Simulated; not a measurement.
# HfTe2: the cost of one run

Computed with an electronic-structure code (DFT PBE+D3(BJ), scalar-relativistic, plane waves, PAW, unless a step's input says otherwise).

### 1 The starting structure

Symmetry: P-3m1, No. 164, trigonal system. Conventional cell: a = 3.992 Å, b = 3.992 Å, c = 7.032 Å, α = 90.00°, β = 90.00°, γ = 120.00°. Hf (site symmetry -3m) has 6 Te at 2.89 Å as nearest neighbours. Around Te (site symmetry 3m) lie 3 Hf at 2.89 Å.

Coordinates:

```xyz
3
Lattice="3.9924 0.0000 0.0000 -1.9962 3.4575 0.0000 0.0000 0.0000 7.0324" Properties=species:S:1:pos:R:3 pbc="T T T"
Hf    0.0000    0.0000    0.0000
Te    0.0000    2.3050    1.7391
Te    1.9962    1.1525    5.2933
```

Source of the structure: the Materials Project (structure only).

(A quick probe on a coarse mesh, which set the mesh and smearing, is not shown.)

### 3 Relaxing cell and atoms

Contents of input.yaml:

```yaml
crystal:
  lattice:
    - [3.9924001523, 0.0, 0.0]
    - [-1.9962000762, 3.457519954, 0.0]
    - [0.0, 0.0, 7.03236271]
  atoms:
    - { symbol: Hf, position: [0.0, 0.0, 0.0] }
    - { symbol: Te, position: [0.33333333, 0.66666667, 0.24730065] }
    - { symbol: Te, position: [0.66666667, 0.33333333, 0.75269935] }
basis:
  ecutwfc: 420
kpoints:
  mp_grid: { grid: [12, 12, 6] }
hamiltonian:
  xc: pbe
  dispersion: d3bj
scf:
  occupations: { method: gaussian, width: 0.1 }
output:
  forces: true
  stress: true
  eigenvalues: true
relax:
  adjacent_minimum: "off"
  f_tol: 0.005
  max_steps: 80
  cell: { stress_tol: 0.05 }
```

Started as:

```
dft run input.yaml --threads 2 --pin off --max-ram 5120MiB --backend cpu --events-out ev --progress --plain --runs-dir out
```

What time and memory should one allow on 2 threads of Arm Neoverse V1, shared host?

About 66 s, with a peak of 0.56 GiB.
